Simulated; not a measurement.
# TiFe (Pm-3m): notebook, part 2 of 2

Earlier steps stand in the parts before.

## (3) Single point, PBEsol, collinear spin, random start

File input.yaml:

```yaml
crystal:
  lattice:
    - [2.976, 0.0, 0.0]
    - [0.0, 2.976, 0.0]
    - [0.0, 0.0, 2.976]
  atoms:
    - { symbol: Fe, position: [0.0, 0.0, 0.0], spin: 2.64 }
    - { symbol: Ti, position: [0.5, 0.5, 0.5], spin: -0.12 }
hamiltonian:
  xc: pbesol
  pseudopotentials: { kind: paw }
magnetization:
  spin_polarized: true
kpoints:
  mp_grid: { grid: [9, 9, 9] }
scf:
  occupations: { method: fermi_dirac, width: 0.05 }
output:
  forces: true
  stress: true
  eigenvalues: true
```

Potentials or basis: built-in PAW.

On the command line:

```
> dft run input.yaml --threads 2 --pin off --max-ram 5632MiB --backend cpu --events-out ev --progress --plain --runs-dir out
```

The program printed:

```text
Warning: RAYON_NUM_THREADS=2 ignored (pool sized by the plan → 2); use --threads N
Engine: dft, aarch64-unknown-linux-gnu
Pseudopotentials: kind: paw
Pseudopotential: Fe, paw, valence charge 16, recommended cutoff 420 eV (normal), Fe.paw
Pseudopotential: Ti, paw, valence charge 12, recommended cutoff 420 eV (normal), Ti.paw
Functional definition: PBEsol
  exchange = pbesol_x
  correlation = pbesol_c
Crystal: 2 atoms, lattice volume = 26.357 Å³
Basis set: ecut = 420 eV, 485 PW (Γ), exchange–correlation on 40×40×40 points (8 copies of the dense FFT grid, shifted against one another)
Bands: 20, of which v1, the nominal top of the filled ones, is band 14 counted from 1 (13 counted from 0)
Symmetry: 48 space group operations
Space group: Pm-3m (ITA 221), of the structure as read, at distance tolerance 3.0e-5 Å
Magnetic group: BNS 221.92 (UNI 1594), of the structure as read, at distance tolerance 3.0e-5 Å
k-points: 35 of 729
Non-local potential: Fe, projectors of the file, l = 0: 3, l = 1: 2, l = 2: 3, l = 3: 1
Non-local potential: Ti, projectors of the file, l = 0: 3, l = 1: 2, l = 2: 3, l = 3: 1
PAW form: soft (Blöchl's): semilocal exchange-correlation on the pseudo side does not see the compensation charge
PAW frozen core: Fe, regenerated for the run's functional, and the local potential with it (the file was generated under x = pbe(κ = 0.804, μ = 0.2195149727645171), c = pbe(β = 0.06672455060314922))
PAW frozen core: Ti, regenerated for the run's functional, and the local potential with it (the file was generated under x = pbe(κ = 0.804, μ = 0.2195149727645171), c = pbe(β = 0.06672455060314922))
PAW one-centre angular grid: Fe, 590 points (default); XC on 64 Gauss nodes
PAW one-centre angular grid: Ti, 590 points (default); XC on 64 Gauss nodes
Initial density: superposition of atomic densities (chi_scale 0.1, normalization cell)
Starting moments: Σ|m| = 2.76 μB on 2 of 2 sites
Initial wavefunctions: pseudopotential atomic-orbital guess
Functional: x = pbesol(κ = 0.804, μ = 0.12345679012345678), c = pbesol(β = 0.046)
SCF iter   1: F=—  HF=-6925.047085 eV  |F-HF|=—  |Δ(HF+E_count)|=         —  Δρ=2.22e-1 (↑2.22e-1 ↓1.31e-1)  dr2=2.85e0  dr2_m=7.01e0  M=0.027 μB ∫|m|=0.499 μB  β_m=0.30  ethr=3.10e-3  ⟨swp⟩=3.8  Hψ=5281  notcnv=0
Mixer restart at iter 1: flushing history
preconditioner: auto → none  [metal: Δε(μ)=0.109 eV  Ē_g=5.394 eV  σ=0.050 eV  W_gap=0.44  n_scr=6 (ndim 8)  ℏωp=25.1 eV  f_vac=0.000  D(μ)=0.32/eV (n_scr^D=0)  sad-step TF]
SCF iter   2: F=—  HF=-6923.457681 eV  |F-HF|=—  |Δ(HF+E_count)|=    1.59e0  Δρ=1.29e-1 (↑1.29e-1 ↓1.17e-1)  dr2=8.33e-1  dr2_m=3.43e0  M=0.025 μB ∫|m|=0.510 μB  β_m=0.57  ethr=3.10e-3  ⟨swp⟩=2.3  Hψ=2806  notcnv=0  defer=28
SCF iter   3: F=—  HF=-6924.930226 eV  |F-HF|=—  |Δ(HF+E_count)|=    1.47e0  Δρ=1.35e-1 (↑1.35e-1 ↓7.67e-2)  dr2=1.03e1  dr2_m=2.24e-1  M=0.012 μB ∫|m|=0.345 μB  β_m=0.41  ethr=2.97e-3  ⟨swp⟩=3.7  Hψ=3508  notcnv=0  defer=28
[... 13 lines left out ...]
SCF converged after 13 iterations
Magnetization: 0.0000 μB (14.0000 up, 14.0000 down)
Absolute magnetization: 0.0000 μB (∫|ρ↑−ρ↓|, with the PAW one-centre terms)
Spin contamination: 0.0000 ħ² per cell (⟨S²⟩ above its minimum at these occupations)
Per-site moments (μB) at R_I (Å): [(-1.053306554980985e-6, 1.0631327856857768), (8.239033794009881e-7, 1.0631327856857768)]
Free energy (F): -6923.641140 eV
Harris-Foulkes:  -6923.641140 eV  (|F-HF|=2.12e-9)
Internal energy: -6923.635780 eV  (E = F + TS)
E sigma→0 (E₀):  -6923.638460 eV
Entropy (-TS):   -0.005360 eV (-2.680 meV/atom)
Fermi energy:    16.824678 eV
--- Per-component energies (eV) ---
  E_band       = -355.223633
  E_kinetic    = 628.199071
  E_local      = -2961.994706  (includes V_loc(G=0)·N_el)
  E_nonlocal   = 223.772725
  E_hartree    = 1247.956915
  E_xc         = -215.610929
  E_vxc        = -275.320242  (∫ρ·V_xc dr)
  E_paw        = -2355.568129  (= ΣΔE_a)
  E_vpaw       = -465.793259  (= ΣTr[D̂ρ^β])
  E_aug_tail   = 0.000885  (compensation charges beyond the density's cutoff)
  E_ewald      = -3490.710198
  E_core_change = 0.318586  (= ΣΔE_core)
  E_smearing   = -0.005360  (= −TS)
  E_closure    = 0.000000  (closes the sum)
  Σ components = -6923.641140   (vs F -6923.641140, Δ=0.00e0)
--- Forces (eV/Å), atoms counted from 1 ---
  atom   1  Fe    -0.00000000    -0.00000000     0.00000000
  atom   2  Ti     0.00000000     0.00000000    -0.00000000
  max |Σ_I F_I| component: 1.80e-29 eV/Å
--- Stress (GPa, compression-positive) ---
      -11.222344       0.000000       0.000000
        0.000000     -11.222344       0.000000
        0.000000       0.000000     -11.222344
  P = ⅓ Tr σ = -11.2223 GPa (-112.223 kbar)
--- Band table (eV; the first three rows and the last of 70) ---
  k-point 0 ↑: bands = ["-69.6852", "-39.7761", "-35.8733", "-35.8733", "-35.8733", "-15.9831", "-15.9831", "-15.9831", "9.4493", "13.2275", "13.2275", "15.9199", "15.9199", "15.9199", "18.1201", "18.1201", "20.0044", "20.0044", "20.0044", "26.2646"]
  k-point 1 ↑: bands = ["-69.6849", "-39.7732", "-35.8766", "-35.8728", "-35.8728", "-16.0216", "-15.9807", "-15.9807", "9.6984", "13.3459", "13.3493", "15.9022", "15.9022", "15.9740", "17.9720", "18.1736", "19.6565", "19.6565", "19.9356", "25.2074"]
  k-point 2 ↑: bands = ["-69.6840", "-39.7659", "-35.8852", "-35.8715", "-35.8715", "-16.1180", "-15.9747", "-15.9747", "10.4109", "13.6362", "13.6875", "15.8672", "15.8672", "16.1203", "17.5526", "18.2652", "18.9227", "18.9227", "19.7523", "23.2566"]
  k-point 34 ↓: bands = ["-69.6769", "-39.6820", "-35.9047", "-35.9045", "-35.9045", "-16.2186", "-16.2186", "-16.2182", "14.5785", "14.7546", "14.7546", "15.0579", "15.0627", "15.0627", "17.0213", "17.0213", "20.1611", "20.1611", "24.3535", "25.2944"]
```

Wall time 2.4 s (2 threads of Arm Neoverse V2, shared host); peak memory 0.33 GiB.

What came out:

* Free energy: -6923.6411 eV
* Pressure: -11.2 GPa
* Band gap on the k mesh: none (metal or under the smearing width)
* Net moment: 0.00 μB per cell
* Absolute moment: 0.00 μB per cell

Caveat: the starting moments collapsed, and a magnetic state may lie lower; the PAW data sets come from PBE, with cores solved anew for the run's functional, which leaves a small shift of forces and pressure; the starting moments weren't kept.

## (4) Single point, PBEsol, collinear spin, ferromagnetic start

Changes to input.yaml since step 3:

```diff
@@ -6,4 +6,4 @@
   atoms:
-    - { symbol: Fe, position: [0.0, 0.0, 0.0], spin: 2.64 }
-    - { symbol: Ti, position: [0.5, 0.5, 0.5], spin: -0.12 }
+    - { symbol: Fe, position: [0.0, 0.0, 0.0], spin: 4.5 }
+    - { symbol: Ti, position: [0.5, 0.5, 0.5], spin: 2.5 }
 hamiltonian:
```

On the command line:

```
> dft run input.yaml --threads 2 --pin off --max-ram 5632MiB --backend cpu --events-out ev --progress --plain --runs-dir out
```

Run time: 2.7 s. Hardware: 2 threads of Arm Neoverse V2, shared host; peak memory 0.34 GiB.

The run converged. Its results:

```yaml
Free_energy: -6923.6411 eV
Pressure: -11.2 GPa
Band_gap_on_the_k_mesh: none (metal or under the smearing width)
Net_moment: 0.00 μB per cell
Absolute_moment: 0.00 μB per cell
```

Levels at points of the mesh, in eV from the Fermi level:
Spin up:
```tsv
k point	band 11	band 12	band 13	band 14	band 15	band 16	band 17	band 18
(0.00, 0.00, 0.00)	-3.60	-0.90	-0.90	-0.90	1.30	1.30	3.18	3.18
```
Spin down:
| k point | band 12 | band 13 | band 14 | band 15 | band 16 | band 17 |
| --- | --- | --- | --- | --- | --- | --- |
| (0.00, 0.00, 0.00) | -0.90 | -0.90 | -0.90 | 1.30 | 1.30 | 3.18 |

Caveat: the starting moments collapsed, and a magnetic state may lie lower; the PAW data sets come from PBE, with cores solved anew for the run's functional, which leaves a small shift of forces and pressure; the starting moments weren't kept.

## (5) Single point, PBEsol, non-collinear spin, random start

File input.yaml:

```yaml
crystal:
  lattice:
    - [2.976, 0.0, 0.0]
    - [0.0, 2.976, 0.0]
    - [0.0, 0.0, 2.976]
  atoms:
    - { symbol: Fe, position: [0.0, 0.0, 0.0], spin: 2.64, spin_axis: [-1.581, -1.652, -1.32] }
    - { symbol: Ti, position: [0.5, 0.5, 0.5], spin: 0.12, spin_axis: [-0.035, -0.071, -0.09] }
hamiltonian:
  xc: pbesol
  pseudopotentials: { kind: paw }
magnetization:
  noncollinear: true
  spin_orbit: false
kpoints:
  mp_grid: { grid: [7, 7, 7] }
scf:
  occupations: { method: fermi_dirac, width: 0.05 }
output:
  forces: true
  stress: true
  eigenvalues: true
  write_density: true
  write_potential: true
  elf: true
  volumetric_format: npy
```

Potentials or basis: built-in PAW.

On the command line:

```
> dft run input.yaml --threads 2 --pin off --max-ram 5632MiB --backend cpu --events-out ev --progress --plain --runs-dir out
```

The program printed:

```text
Warning: RAYON_NUM_THREADS=2 ignored (pool sized by the plan → 2); use --threads N
[... 7 set-up lines as earlier in the session ...]
Crystal: 2 atoms, lattice volume = 26.357 Å³
Basis set: ecut = 420 eV, 485 PW (Γ), exchange–correlation on 40×40×40 points (8 copies of the dense FFT grid, shifted against one another)
Bands: 36, of which v1, the nominal top of the filled ones, is band 28 counted from 1 (27 counted from 0)
Symmetry: 48 space group operations + 48 with time reversal
Moments: of one size on atoms that these operations exchange, one fixing the others by the rotation that the starting moments gave each, and all in one plane where the starting moments lie in one or along one axis (crystal.symmetry.detect: false holds none)
k-points: 20 of 343
[... 8 set-up lines as earlier in the session ...]
Starting moments: Σ|m| = 2.76 μB on 2 of 2 sites
[... 2 set-up lines as earlier in the session ...]
SCF iter   1: F=—  HF=-6923.780699 eV  |F-HF|=—  |Δ(HF+E_count)|=         —  Δρ=1.14e-1  dr2=4.80e0  dr2_m=1.99e0  ethr=3.10e-3  |M|=8.42e-1 ∫|m|=1.73e0 μB  |m|>n=0.0e0 m-floor=0.0e0 τ_xc=5.3e-4 mc-row=0.0e0  β_m=0.30  ⟨swp⟩=3.7  Hψ=2234  notcnv=0
preconditioner: auto → none  [metal: Δε(μ)=0.022 eV  Ē_g=4.495 eV  σ=0.050 eV  W_gap=0.11  n_scr=6 (ndim 8)  ℏωp=25.1 eV  f_vac=0.000  D(μ)=3.80/eV (n_scr^D=56)]
[... 31 lines left out ...]
Free energy (F): -6923.650338 eV
Harris-Foulkes:  -6923.650338 eV  (|F-HF|=1.91e-11)
Internal energy: -6923.646887 eV  (E = F + TS)
E sigma→0 (E₀):  -6923.648613 eV
Entropy (-TS):   -0.003451 eV (-1.726 meV/atom)
Fermi energy:    16.841844 eV
--- Per-component energies (eV) ---
  E_band       = -355.276946
  E_kinetic    = 628.182577
  E_local      = -2961.915061  (includes V_loc(G=0)·N_el)
  E_nonlocal   = 223.734693
  E_hartree    = 1247.909911
  E_xc         = -215.617001
  E_vxc        = -275.328189  (∫ρ·V_xc dr)
  E_paw        = -2355.551279  (= ΣΔE_a)
  E_vpaw       = -465.771826  (= ΣTr[D̂ρ^β])
  E_aug_tail   = 0.000885  (compensation charges beyond the density's cutoff)
  E_ewald      = -3490.710198
  E_core_change = 0.318586  (= ΣΔE_core)
  E_smearing   = -0.003451  (= −TS)
  E_closure    = -0.000000  (closes the sum)
  Σ components = -6923.650338   (vs F -6923.650338, Δ=0.00e0)
--- Forces (eV/Å), atoms counted from 1 ---
  atom   1  Fe     0.00000000    -0.00000000    -0.00000000
  atom   2  Ti    -0.00000000    -0.00000000    -0.00000000
  max |Σ_I F_I| component: 1.75e-28 eV/Å
--- Stress (GPa, compression-positive) ---
      -11.210489       0.000000       0.000000
        0.000000     -11.210489       0.000000
        0.000000       0.000000     -11.210489
  P = ⅓ Tr σ = -11.2105 GPa (-112.105 kbar)
--- Band table (eV; the first three rows and the last of 20) ---
  k-point 0: bands = ["-69.6809", "-69.6809", "-39.7876", "-39.7876", "-35.8689", "-35.8689", "-35.8689", "-35.8689", "-35.8689", "-35.8689", "-15.9940", "-15.9940", "-15.9940", "-15.9940", "-15.9940", "-15.9940", "9.4496", "9.4496", "13.2281", "13.2281", "13.2281", "13.2281", "15.9216", "15.9216", "15.9216", "15.9217", "15.9217", "15.9217", "18.1173", "18.1173", "18.1173", "18.1173", "19.9970", "19.9970", "19.9970", "19.9970"]
  k-point 1: bands = ["-69.6804", "-69.6804", "-39.7830", "-39.7830", "-35.8744", "-35.8744", "-35.8682", "-35.8682", "-35.8682", "-35.8682", "-16.0558", "-16.0558", "-15.9902", "-15.9902", "-15.9902", "-15.9902", "9.8583", "9.8583", "13.4225", "13.4226", "13.4228", "13.4228", "15.8943", "15.8943", "15.8943", "15.8943", "16.0100", "16.0100", "17.8745", "17.8745", "18.2003", "18.2003", "19.4571", "19.4571", "19.4571", "19.4571"]
  k-point 2: bands = ["-69.6791", "-69.6791", "-39.7725", "-39.7724", "-35.8865", "-35.8865", "-35.8664", "-35.8664", "-35.8664", "-35.8664", "-16.1926", "-16.1926", "-15.9815", "-15.9815", "-15.9815", "-15.9815", "10.9876", "10.9876", "13.7890", "13.7890", "13.9674", "13.9674", "15.8558", "15.8558", "15.8558", "15.8558", "16.2294", "16.2294", "17.2164", "17.2164", "18.2456", "18.2456", "18.4945", "18.4945", "18.4945", "18.4945"]
  k-point 19: bands = ["-69.6727", "-69.6727", "-39.6954", "-39.6954", "-35.8998", "-35.8998", "-35.8996", "-35.8996", "-35.8996", "-35.8996", "-16.2248", "-16.2248", "-16.2247", "-16.2247", "-16.2243", "-16.2243", "14.4987", "14.4987", "14.7405", "14.7405", "14.7405", "14.7405", "15.0269", "15.0269", "15.0797", "15.0797", "15.0797", "15.0797", "17.0730", "17.0730", "17.0730", "17.0730", "20.0654", "20.0654", "20.0654", "20.0654"]
```

Wall time 10 s (2 threads of Arm Neoverse V2, shared host); peak memory 0.32 GiB.

What came out:

```
Free energy            : -6923.6503 eV
Pressure               : -11.2 GPa
Band gap on the k mesh : none (metal or under the smearing width)
Net moment             : 0.00 μB per cell
Absolute moment        : 0.00 μB per cell
```

Moments on the atoms (μB; x, y, z):
```
Fe  0.00 0.00 0.00
Ti  0.00 0.00 0.00
```

Caveat: the starting moments collapsed, and a magnetic state may lie lower; the PAW data sets come from PBE, with cores solved anew for the run's functional, which leaves a small shift of forces and pressure; the starting moments weren't kept.
